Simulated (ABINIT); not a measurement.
Runs of ABINIT 10.8.3 (patched build) on InTe. The structure is cubic, space group Fm-3m (No. 225). Conventional cell: a = 6.160 Å, b = 6.160 Å, c = 6.160 Å, α = 90.00°, β = 90.00°, γ = 90.00°. Around Te (site symmetry m-3m) lie 6 In at 3.08 Å. Around In (site symmetry m-3m) lie 6 Te at 3.08 Å. 

```tsv
level	gap on the mesh (eV)	pressure (GPa)
PBEsol	none	-0.2
AM05	none	(a)
BLYP	none	6.8
PBE	none	2.7
PW91	none	2.7
```

Alike in all rows: task single point; potentials or basis JTH PAW PBE v2.0; no spin polarisation; cell as given; k mesh 8 × 8 × 8; cutoff (eV) 707; smearing fermi-dirac 0.05 eV.

Q: Estimate the missing entries.

A: (a) 0.1.

Caveats: the PAW data sets were made with another functional, which shifts forces and pressure a little (some runs).

A k mesh can miss the band edges, and the runs leave out spin-orbit coupling on In, Te.

A gap of «none» marks a metal or a gap under the smearing width.

Cost: 5 timed runs behind this (inputs of 2 atoms) needed 24 to 33 s of wall time each (median 26 s), on one thread of Intel Xeon 6975P-C (Granite Rapids). The hosts were shared, so the times are rough.
